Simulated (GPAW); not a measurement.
WSeS:

```
CELL_PARAMETERS angstrom
3.24811 0.00000 0.00000
-1.62406 2.81295 0.00000
0.00000 0.00000 13.45876
ATOMIC_POSITIONS crystal
W 0.66667 0.33333 0.74315
W 0.33333 0.66667 0.25685
Se 0.66667 0.33333 0.13072
Se 0.33333 0.66667 0.86928
S 0.33333 0.66667 0.62976
S 0.66667 0.33333 0.37024
```

The cell comes from a database or a generator and needn't be the stable form of this composition.

Base run:

| Property | Result |
| --- | --- |
| Program | GPAW 26.7.0 |
| Functional | PBEsol |
| Potentials or basis | PAW data sets generated in the run's folder for this functional |
| Cutoff | 600 eV |
| Basis | pw |
| k mesh | 9 × 9 × 2 |
| Occupations | fermi-dirac, width 0.05 eV |
| Spin | no spin polarisation |

Its results: band gap on the k mesh 1.16 eV, indirect (least direct gap 1.61 eV); pressure -2.7 GPa; largest force 0.113 eV/Å.

Q: The run is repeated on the same cell with these changes: k mesh from 9 × 9 × 2 to 6 × 6 × 2. What comes out?

A: Band gap on the k mesh 1.08 eV, indirect (least direct gap 1.61 eV); pressure -2.7 GPa; largest force 0.112 eV/Å.

Caveats: spin-orbit coupling is left out, which moves the levels of the heavy elements; this functional lacks dispersion, which binds the layers, so the pressure and a relaxed spacing across them are unreliable; an odd mesh through Γ misses points on the zone boundary, where band edges often lie (some runs).

Not every run made on this cell is shown here.

Wall-clock times with 6 atoms in the input: PBEsol single point, 80 s; PBEsol band structure, 3.1 min. They ran on one thread of Arm Neoverse V2. Each time covers all that its run computed. The hosts were shared with other jobs, which can slow a run.
